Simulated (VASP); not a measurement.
# KNbO3 in VASP: convergence with ENAUG

Input of the first run (ENAUG 300); the others differ in this setting and in those tied to it:

The input INCAR:

```
SYSTEM = KNbO3
PREC     = Medium         ! precision mode
ENCUT    = 520            ! plane-wave cutoff, eV
EDIFF    = 1E-7           ! SCF threshold, eV
ISMEAR   = 0              ! smearing method
SIGMA    = 0.02           ! smearing width, eV
LREAL    = .FALSE.        ! projectors in reciprocal space
LASPH    = .TRUE.         ! aspherical terms in the spheres
NELM     = 60             ! most SCF steps
ALGO     = Normal         ! electronic algorithm
ISIF     = 2              ! what is computed and relaxed
LWAVE    = .FALSE.        ! write WAVECAR
LCHARG   = .FALSE.        ! write CHGCAR
METAGGA  = R2SCAN         ! meta-GGA
LMIXTAU  = .TRUE.       
NBANDS   = 28             ! bands
ENAUG    = 300
```

The input KPOINTS:

```
regular mesh
0
G
  5 5 5
  0 0 0
```

File POSCAR:

```
KNbO3
1.0
    3.9960000000      0.0000000000      0.0000000000
    0.0000000000      3.9960000000      0.0000000000
    0.0000000000      0.0000000000      4.0630000000
Nb K O
1 1 3
Direct
    0.5005070000      0.4999230000      0.4998300000
   -0.0002780000      0.0000300000      0.0200010000
   -0.0032430000      0.4977540000      0.5433230000
    0.4979330000      0.0019450000      0.5365450000
    0.5016250000      0.4992690000      0.0424560000
```

Potentials or basis: VASP PAW PBE potentials, release 64 (Nb_sv, K_sv, O).

Launch:

```console
$ cat potpaw_PBE.64/Nb_sv/POTCAR potpaw_PBE.64/K_sv/POTCAR potpaw_PBE.64/O/POTCAR > POTCAR
$ mpirun -np 1 vasp_std > vasp.out
```

The cell isn't the ideal one: atoms moved at random, drawn with an rms of 0.02 Å.

Hardware: 1 thread of Intel(R) Xeon(R) Platinum 8259CL CPU @ 2.50GHz (Skylake/Cascade Lake) (shared host).

Question: The values tried are 300, 400, 500, 700, 900, 1200, 1600, loosest first. From which on does the energy stay within 1 meV/atom of the tightest run that finished?

Answer: From 400 on.

```
ENAUG  energy less the tightest run, at zero smearing (meV/atom)  pressure (GPa)  largest force (eV/Å)  SCF cycles  CPU time (s)  peak memory (GiB)
  300                                                      -1.97           -0.87                 0.166          26           220                0.2
  400                                                      -0.15           -0.94                 0.157          27           220                0.2
  500                                                      -0.95           -0.88                 0.179          26           210                0.2
  700                                                       0.20           -0.89                 0.154          26           200               0.21
  900                                                       0.08           -0.91                 0.158          27           220               0.21
 1200                                                       0.03           -0.91                 0.163          27           220               0.22
 1600                                                       0.00           -0.91                 0.162          27           220               0.24
```

Against the tightest run, the pressure stays within 0.1 GPa from 300 on; the largest force stays within 0.005 eV/Å from 900 on. The tightest run that finished is the yardstick and may itself not be fully converged.

Caveat, for the tightest run too: the PAW data sets were made with another functional, which shifts forces and pressure a little.
